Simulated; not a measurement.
Relativity along a family in space group Fm-3m

All-electron LAPW with PBE. Each compound is solved scalar-relativistically and non-relativistic at one fixed cell (conventional cell and sites; prototypes and MP cells are computed structures that needn't be known phases). Gaps are the smallest over the k mesh and a high-symmetry path, and those under 0.4 eV may close elsewhere:

NaCl: a = 5.66 Å, b = 5.66 Å, c = 5.66 Å; Na 4a (0.000 0.000 0.000), Cl 4b (0.500 0.000 0.000); 7×7×7 mesh, smearing 0.03 eV, COD 4320809, measured, may be off
LiCl: a = 5.13 Å, b = 5.13 Å, c = 5.13 Å; Li 4a (0.000 0.000 0.000), Cl 4b (0.500 0.000 0.000); 9×9×9 mesh, smearing 0.03 eV, COD 1011314, reported, may be off
CsCl: a = 7.02 Å, b = 7.02 Å, c = 7.02 Å; Cs 4a (0.000 0.000 0.000), Cl 4b (0.500 0.000 0.000); 6×6×6 mesh, smearing 0.02 eV, COD 9008620, reported

```tsv
compound	largest Z	P scalar (GPa)	P non-relativistic less P scalar (GPa)	gap scalar (eV)	gap non-relativistic (eV)
NaCl	17	0.4	+0.03	5.06	?
LiCl	17	0.4	+0.02	6.32	6.41
CsCl	55	0.3	?	4.91	?
```

(1) What belongs in the row "CsCl", column "P non-relativistic less P scalar (GPa)"?

(2) What belongs in the row "CsCl", column "gap non-relativistic (eV)"?

(3) Give the missing entry: row "NaCl", column "gap non-relativistic (eV)".

## Answers

(1) +0.18.

(2) 5.25.

(3) 5.14.

Run times: 6 timed runs behind this (inputs of 2 atoms) took 2.3 to 6.7 s of wall time each (median 5.7 s), on one thread of various Arm Neoverse and Intel Xeon processors (where recorded). Launch command of the longest: `dft run input.yaml --threads 1 --pin off --max-ram 2048MiB --backend cpu --events-out ev --progress --plain --runs-dir out`. Some hosts were shared, so the times are rough. The program was a development build.
